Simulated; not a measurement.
**SrGa₄: computed DOS**

```
Sr Ga
1.0
    -2.22370    2.22370    5.36500
     2.22370   -2.22370    5.36500
     2.22370    2.22370   -5.36500
Sr Ga
1 4
Direct
  0.00000 0.00000 0.00000
  0.75000 0.25000 0.50000
  0.25000 0.75000 0.50000
  0.38299 0.38299 0.00000
  0.61701 0.61701 0.00000
```

The conventional cell has a = 4.447 Å, b = 4.447 Å, c = 10.730 Å, α = 90.00°, β = 90.00°, γ = 90.00°. Sr (atom 1) is surrounded by 16 Ga at 3.39 to 3.48 Å. Ga (atom 2) is surrounded by 4 Ga at 2.64 Å. Around Ga (atom 4) lie 5 Ga at 2.51 to 2.64 Å.

Structure: COD 2206349, as refined from experiment and not relaxed.

Method: DFT, PBE, all-electron LAPW, scalar-relativistic.

Settings: a Γ-centred 7×7×9 k mesh, Fermi–Dirac smearing of 0.08 eV, basis error target 0.5 meV/atom, no spin polarisation; this mesh doesn't keep the crystal's whole symmetry, which leaves small spurious terms.

States per eV and cell, averaged over 0.6 eV, from -5.8 to 3.6 eV, with energies (bin centres) from the Fermi level; empty bins are left out. 

```
E (eV)  total
  -5.6   1.74
  -5.0   1.24
  -4.4   0.87
  -3.8   1.30
  -3.2   1.42
  -2.6   1.78
  -2.0   2.77
  -1.4   2.31
  -0.8   1.95
  -0.2   0.96
   0.4   1.47
   1.0   2.62
   1.6   2.47
   2.2   2.85
   2.8   2.94
   3.4   3.27
```

Cost: the run behind this (5 atoms in its input) took 2.9 min of wall time on 2 threads (processor not recorded). The program was a development build.
